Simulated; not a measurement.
**ZnSnO$_{3}$: from supercell energies to defect levels (Li interstitial)**

Level of theory: DFT PBE, scalar-relativistic, plane waves, PAW. Settings: 420 eV cutoff, 2×2×2 k-mesh, shifted by half a step, Gaussian smearing of 0.01 eV, collinear spin in charge 0 alone.

Host crystal, relaxed:

```yaml
crystal:
  lattice:
    - [2.67114, 1.54219, 4.73664]
    - [-2.67114, 1.54219, 4.73664]
    - [0.00000, -3.08437, 4.73664]
  atoms:
    - { symbol: Zn, position: [0.28340, 0.28340, 0.28340] }
    - { symbol: Zn, position: [0.78340, 0.78340, 0.78340] }
    - { symbol: Sn, position: [0.00186, 0.00186, 0.00186] }
    - { symbol: Sn, position: [0.50186, 0.50186, 0.50186] }
    - { symbol: O, position: [0.89330, 0.21338, 0.60666] }
    - { symbol: O, position: [0.60666, 0.89330, 0.21338] }
    - { symbol: O, position: [0.21338, 0.60666, 0.89330] }
    - { symbol: O, position: [0.10666, 0.71338, 0.39330] }
    - { symbol: O, position: [0.71338, 0.39330, 0.10666] }
    - { symbol: O, position: [0.39330, 0.10666, 0.71338] }
```

The Li interstitial was set at (0.125, 0.125, 0.167) of the host cell, in a supercell of 40 sites (468 Å³), relaxed at fixed cell in each charge q, from a start with the atoms near it displaced at random. The host's Kohn–Sham gap is 1.10 eV and its static dielectric constant 18.5 (mean). For each charge: the supercell's free energy over the neutral one with q electrons exchanged at the valence band top, F(q) − F(0) + qE_v; the image-charge term; and the term that aligns the potential far from the defect with the host's.

```json
{"q": "+1", "F(q) − F(0) + qE_v (eV)": "-2.602", "image charge (eV)": "0.148", "alignment (eV)": "0.104"}
{"q": "0", "F(q) − F(0) + qE_v (eV)": "0.000", "image charge (eV)": "0.000", "alignment (eV)": "0.000"}
```

Problem. Add the terms and find the levels between neighbouring charges, ε(q/q′) = [A(q′) − A(q)]/(q − q′), with and without the two corrections.

Solution. A(q): -2.349 eV for +1, 0.000 eV for 0.
```
 level corrected (eV over E_v) uncorrected (eV)
(+1/0)                     2.35              2.60
```

As a check, a point charge in a simple cubic cell of this volume has q²αe²/(2εL) = 0.142 q² eV (e² = 14.40 eV Å, α = 2.837, L = 7.77 Å); the shape of the real cell and the anisotropy of ε can change it somewhat. The term grows as q², so it pushes donor levels down and acceptor levels up.

Problem. Which of these charges is lowest with the Fermi level at the valence band top, at mid-gap and at the conduction band bottom?

Solution. The line A(q) + qE_F that lies lowest gives the charge: +1 at E_F = 0.00 eV, +1 at E_F = 0.55 eV, +1 at E_F = 1.10 eV. (+1/0) falls outside this Kohn–Sham gap, so the change of charge isn't reached within it; the real gap is usually wider and may hold a localised level, while a level that comes from a carrier in the host's bands only marks the band edge and moves with it. In charge 0 the cell has partly filled levels, from a carrier spread over the host's bands, a defect level that the small cell broadens into a band, or a degenerate defect level, so the levels beside it are doubtful. In charge 0 the extra carrier may sit in the host's bands, sampled away from their edge; a term of -1.25 eV would put the level beside it at that edge (it also undoes corrections that don't apply to a spread carrier) and isn't included above. Charges beyond those computed could lie lower near the band edges.

Problem. The neutral defect forms at -0.53 eV with atoms taken from and returned to the elements. What are the formation energies at those three Fermi levels, and what share of sites would hold the defect at 1200 K with E_F at mid-gap, if the host still stood at that temperature?

Solution. E_f = E_f(0) + A(q) + qE_F = -2.88, -2.33, -1.78 eV. With E_f this low the dilute formula fails: the defect would form in large numbers and pin the Fermi level, or these chemical potentials lie outside the host's range of stability. This is the Li-rich limit; a poorer supply of Li, or a competing compound of it, raises E_f. The small cell and the narrow Kohn–Sham gap leave errors of tenths of an eV or more.

Of the two charge states computed, Li⁺ is the lower throughout the Kohn–Sham gap, which is the behaviour expected of a shallow donor rather than a deep trap. Lithium's 2s level lies too high in an oxide to keep its electron. The ion is left with a closed shell, held by the electrostatic attraction of the surrounding oxide ions, while the electron enters the conduction band, which in stannates with Sn(IV) is typically built from Sn 5s states with some antibonding O 2p character. Such a band is strongly dispersive, so one electron per small cell fills it well above its minimum; the value of 2.35 eV therefore probably reflects band filling and isn't an ionisation energy of lithium. The negative formation energy of the neutral cell, -0.53 eV, fits the same picture: metallic lithium is a strong reductant, and insertion passes its electron to the host. Whether interstitial lithium would give net n-type conduction remains open, since lithium on zinc sites would act as an acceptor and could compensate it.

Run times: 7 of the runs behind this took 3.3 s to 7.5 min of wall time each (median 13 s), on 1 to 4 threads of Arm Neoverse V1 or Arm Neoverse V2 (where recorded). Among them: PBE single point (40 atoms), 13 s on 4 threads; PBE relaxation (2 runs, 41 atoms), 2.1 to 7.5 min each on 4 threads. Launch command of the longest: `dft run input.yaml --threads 4 --pin off --max-ram 10240MiB --backend cpu --events-out ev --progress --plain --runs-dir out`. This isn't a like-for-like benchmark. Some machines were shared with other jobs. The program was a development build.
